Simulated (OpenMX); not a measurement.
The system is TaRu.

```
CELL_PARAMETERS angstrom
1.65412 -2.34161 0.00000
1.65412 2.34161 0.00000
0.00000 0.00000 4.16242
ATOMIC_POSITIONS crystal
Ta 0.50000 0.50000 0.50000
Ru 0.00000 0.00000 0.00000
```

The cell comes from a database or a generator and needn't be the stable form of this composition.

* Program: OpenMX 3.8.5
* Task: single point
* Functional: PBE
* Potentials or basis: OpenMX 2013 PBE set, Ta7.0-s3p2d2f1, Ru7.0-s3p2d2, grid cutoff 400 Ry
* k mesh: 11 × 11 × 7
* Occupations: fermi-dirac, width 0.05 eV
* Spin: no spin polarisation

On this cell: pressure -0.3 GPa; largest force under 0.003 eV/Å; band gap on the k mesh none (metal or under the smearing width).

The same run follows on a disturbed copy (atoms moved at random, drawn with an rms of 0.05 Å):

```
Ta Ru
1.0
     1.65412   -2.34161    0.00000
     1.65412    2.34161    0.00000
     0.00000    0.00000    4.16242
Ta Ru
1 1
Direct
  0.50828 0.50940 0.49595
  0.01043 0.97788 0.98616
```

Question: What changes?

Answer: The energy (extrapolated to zero smearing) moves by +14.8 meV/atom; pressure 0.2 GPa; largest force 0.631 eV/Å; band gap on the k mesh none (metal or under the smearing width).

Forces in eV/Å, atoms in the order of the input:
```
Ta  -0.258 -0.347 -0.459
Ru   0.254  0.343  0.456
```

Caveats: the basis of atomic orbitals isn't converged, which shifts pressures, moduli and gaps.

Run times: of two timed runs behind this (PBE single point; inputs of 2 atoms), the shorter needed 4.7 min of wall time and the longer 6 min, on one thread of Intel Xeon Platinum 8375C (Ice Lake). Launch command: `openmx TaRu.dat -nt 1 > TaRu.std`. The hosts were shared with other jobs, which can slow a run.
